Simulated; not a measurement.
YSi2Ir2:

```
CELL_PARAMETERS angstrom
-2.02500 2.02500 4.95250
2.02500 -2.02500 4.95250
2.02500 2.02500 -4.95250
ATOMIC_POSITIONS crystal
Ir 0.25000 0.75000 0.50000
Ir 0.75000 0.25000 0.50000
Y 0.00000 0.00000 0.00000
Si 0.62500 0.62500 0.00000
Si 0.37500 0.37500 0.00000
```

Base run:

| Item | Value |
| --- | --- |
| Program | unnamed code |
| Functional | LDA |
| Potentials or basis | built-in PAW |
| Cutoff | 420 eV (not typed: the program's choice for these potentials) |
| k mesh | 9 × 9 × 9 |
| Occupations | fermi-dirac, width 0.05 eV |
| Spin | no spin polarisation |

Its results: band gap on the k mesh none (metal or under the smearing width); pressure -3.5 GPa; largest force 0.652 eV/Å.

Task: The run is repeated on the same cell with these changes: functional from LDA to r2SCAN; cutoff from 420 eV (not typed: the program's choice for these potentials) to 500 eV (not typed: the program's choice for these potentials). What comes out?

Result: Band gap on the k mesh none (metal or under the smearing width); pressure 3.0 GPa; largest force 0.729 eV/Å.

Caveats: the PAW data sets come from PBE, with cores solved anew for the run's functional, which leaves a small shift of forces and pressure; the density of states is complete only up to the lowest level of the last band computed.

Time and hardware: of two timed runs behind this (inputs of 5 atoms), the shorter took 39 s of wall time and the longer 79 s, on 2 threads of Arm Neoverse N1. Launch command: `dft run input.yaml --threads 2 --pin off --max-ram 5632MiB --backend cpu --events-out ev --progress --plain --runs-dir out`. The hosts were shared, and the program was a development build.
